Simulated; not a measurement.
# BaO: the effect of functional

The system is BaO.

```xyz
2
Lattice="0.0000 2.7862 2.7862 2.7862 0.0000 2.7862 2.7862 2.7862 0.0000" Properties=species:S:1:pos:R:3 pbc="T T T"
Ba    0.0000    0.0000    0.0000
O     2.7862    2.7862    2.7862
```

The cell isn't the ideal one: volume scaled by 1.04.

Alike in all runs:

| Quantity | Value |
| --- | --- |
| Program | unnamed code |
| Task | single point |
| Potentials or basis | built-in PAW |
| k mesh | 8 × 8 × 8 |
| Occupations | fermi-dirac, width 0.05 eV |
| Spin | no spin polarisation |

Q: One run gave: gap on the mesh 1.97 eV; pressure -5.5 GPa. Which functional did it use?
A. r2SCAN
B. PBEsol
C. LDA

A: C.

```tsv
functional	cutoff	gap on the mesh (eV)	pressure (GPa)
LDA	420 eV (not typed: the program's choice for these potentials)	1.97	-5.5
PBEsol	420 eV (not typed: the program's choice for these potentials)	2.00	-3.1
r2SCAN	500 eV (not typed: the program's choice for these potentials)	2.43	-1.1
```

Caveats: spin-orbit coupling is left out, which moves the levels of the heavy elements; the PAW data sets come from PBE, with cores solved anew for the run's functional, which leaves a small shift of forces and pressure.

A k mesh can miss the band edges.

Wall time of the runs with 2 atoms in the input: PBEsol single point, 0.85 s; LDA single point, 1.2 s; r2SCAN single point, 2.6 s. They ran on 2 threads of AMD EPYC 7R43 (Zen 3). This isn't a like-for-like benchmark. The hosts were shared with other jobs. The program was a development build.
